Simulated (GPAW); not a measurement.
Write an ASE script for GPAW 26.7.0 that does the following.

| Item | Value |
| --- | --- |
| Task | relaxation of cell and atoms |
| Functional | PBEsol |
| Potentials or basis | PAW data sets generated in the run's folder for this functional |
| Cutoff | 600 eV |
| Basis | pw |
| k mesh | 10 × 10 × 10 |
| Occupations | fermi-dirac, width 0.05 eV |
| Spin | collinear spin, ferromagnetic start |
| Starting moments | [3.0] μB |
| Target pressure | 5 GPa |
| Maxiter | 150 |
| Optimizer | BFGS |
| Fmax | 0.02 eV/Å |
| Max steps | 60 |
| Target pressure | 5 GPa |
| Convergence | density=1e-05 forces=0.0001 |

Fe:

```
Fe
1.0
    -1.44300    1.44300    1.44300
     1.44300   -1.44300    1.44300
     1.44300    1.44300   -1.44300
Fe
1
Direct
  0.00000 0.00000 0.00000
```

These files were run (other wordings do the same):

run.py

```python
from ase import Atoms
from ase.filters import FrechetCellFilter
from ase.io import write
from ase.optimize import BFGS
from ase.units import GPa
from gpaw import GPAW, PW, setup_paths

setup_paths.insert(0, '.')

atoms = Atoms(['Fe'],
              cell=[[-1.443, 1.443, 1.443],
                    [1.443, -1.443, 1.443],
                    [1.443, 1.443, -1.443]],
              scaled_positions=[[0.0, 0.0, 0.0]],
              pbc=True)
atoms.set_initial_magnetic_moments([3.0])

calc = GPAW(mode=PW(600),
            xc='PBEsol',
            kpts={'size': (10, 10, 10), 'gamma': True},
            occupations={'name': 'fermi-dirac', 'width': 0.05},
            nbands=12,
            convergence={'density': 1e-05, 'forces': 0.0001},
            maxiter=150,
            txt='gpaw.txt')
atoms.calc = calc
opt = BFGS(FrechetCellFilter(atoms, scalar_pressure=5 * GPa), trajectory='relax.traj', logfile='-')
done = opt.run(fmax=0.02, steps=60)
calc.write('gs.gpw')
write('result.traj', atoms)
print('Converged:', done)
print('Cell:', atoms.cell.cellpar().round(4))
print('Volume:', round(atoms.get_volume(), 4))
print(atoms.get_scaled_positions().round(5))
```

Potentials or basis: PAW data sets generated in the run's folder for this functional, pw.

Launch:

```console
$ gpaw-setup -f PBEsol Fe
$ OMP_NUM_THREADS=1 python run.py
```

Results of the run:

```yaml
Relaxed_volume: 10.77 Å³/atom
Relaxed_cell: a = 2.409 Å, b = 2.409 Å, c = 2.409 Å, α = 109.47°, β = 109.47°, γ = 109.47°
Space_group_after_relaxing_to_0.05_Å: Im-3m (No. 229)
Energy_change_on_relaxing_the_enthalpy_is_what_falls: -59.5 meV/atom
Ionic_steps: 4
Pressure_after_relaxing: 5.0 GPa
Band_gap_on_the_k_mesh: none (metal or under the smearing width)
Net_moment: 2.11 μB per cell
Site_moments: Fe +2.14 μB
```

Caveat: each step starts from the last one's moments, so a moment once lost doesn't come back; the real-space grid changes only in steps as the cell moves.

It took 47 s on 1 thread of Arm Neoverse V1 (shared host), peak memory 0.16 GiB.
